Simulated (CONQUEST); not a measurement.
Crystal: BP.

```
CELL_PARAMETERS angstrom
3.20885 0.00000 0.00000
0.00000 3.20885 0.00000
0.00000 0.00000 4.53800
ATOMIC_POSITIONS crystal
P 0.00000 0.50000 0.25000
P 0.50000 0.00000 0.75000
B 0.00000 0.00000 0.00000
B 0.50000 0.50000 0.50000
```

| Property | Result |
| --- | --- |
| Program | CONQUEST 1.3 |
| Task | single point |
| Functional | PBE |
| Potentials or basis | PseudoDojo NC PBE, DZ, grid cutoff 120 Ha |
| k mesh | 8 × 8 × 6 |
| Occupations | fermi-dirac, width 0.05 eV |
| Spin | no spin polarisation |

On this cell: pressure 12.6 GPa; largest force zero by symmetry; band gap on the k mesh 1.98 eV.

The same run follows on a disturbed copy (atoms moved at random, drawn with an rms of 0.05 Å):

```
P B
1.0
     3.20885    0.00000    0.00000
     0.00000    3.20885    0.00000
     0.00000    0.00000    4.53800
P B
2 2
Direct
  0.49849 0.99955 0.75510
  0.99849 0.49955 0.25510
  0.49720 0.49063 0.49967
  0.99720 0.99063 0.99967
```

**Question.** What does the disturbed cell give?

**Answer.** The energy moves by +6.8 meV/atom; pressure 12.6 GPa; largest force 0.702 eV/Å; band gap on the k mesh 1.61 eV.

Forces in eV/Å, atoms in the order of the input:
```
P   -0.085 -0.521 -0.463
P   -0.085 -0.521 -0.463
B    0.085  0.516  0.461
B    0.085  0.516  0.461
```

Caveats: the atomic basis is small; the basis of atomic orbitals isn't converged, which shifts pressures, moduli and gaps; the box holds several primitive cells, so bands are folded and the points are those of the box's own zone (some runs); the run breaks the cell's symmetry a little (some runs).

A k mesh can miss the band edges.

Two timed runs behind this (PBE single point) took 35 s of wall time each, on one thread of AMD EPYC 7R13 (Zen 3). Launch command: `Conquest`. The hosts were shared, so the times are rough.
